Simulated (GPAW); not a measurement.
Runs of GPAW 26.7.0 on TiAl3. The structure is orthorhombic, space group Pmm2 (No. 25). The conventional cell has a = 2.840 Å, b = 4.681 Å, c = 4.901 Å, α = 90.00°, β = 90.00°, γ = 90.00°. Ti (site symmetry mm2) has 10 Al at 2.83 to 2.85 Å and 2 Ti at 2.84 Å as nearest neighbours. Al (site symmetry mm2) has 10 Al at 2.81 to 2.86 Å and 2 Ti at 2.85 Å as nearest neighbours. Al (site symmetry mm2) is surrounded by 8 Al at 2.81 to 2.86 Å and 4 Ti at 2.85 Å. Al (site symmetry mm2) has 4 Ti at 2.83 to 2.84 Å and 8 Al at 2.84 to 2.86 Å as nearest neighbours. The cell comes from a database or a generator and needn't be the stable form of this composition.

```tsv
level	gap on the mesh (eV)	pressure (GPa)	relaxed volume (Å³/atom)	largest force (eV/Å)
PBEsol+D4	none	0.1	15.60	0.02
PBEsol+D3(BJ)	none	0.1	15.27	0.02
PBEsol	none	0.1	15.87	0.02
PBEsol+D3	none	0.1	(b)	0.02
PBEsol+D3(BJ)+ATM	none	0.1	(a)	0.02
```

Alike in all rows: task relaxation of cell and atoms; potentials or basis PAW data sets generated in the run's folder for this functional, pw; no spin polarisation; cell relaxed; k mesh 7 × 4 × 4; cutoff (eV) 600; smearing fermi-dirac 0.05 eV.

Question: Estimate the missing entries.

Answer: (a) 15.35; (b) 15.47.

Caveats: the real-space grid changes only in steps as the cell moves; pairwise dispersion overbinds metals, which lowers pressure and volume (some runs).

A gap of «none» marks a metal or a gap under the smearing width.

Time and hardware: 5 timed runs behind this (inputs of 4 atoms) took 4.5 to 4.8 min of wall time each (median 4.7 min), on one thread of Arm Neoverse V1. Among them: PBEsol cell relaxation, 4.5 min; PBEsol+D3(BJ) cell relaxation, 4.6 min; PBEsol+D3 cell relaxation, 4.7 min; PBEsol+D4 cell relaxation, 4.8 min. Each time covers all that its run computed. The hosts were shared with other jobs.
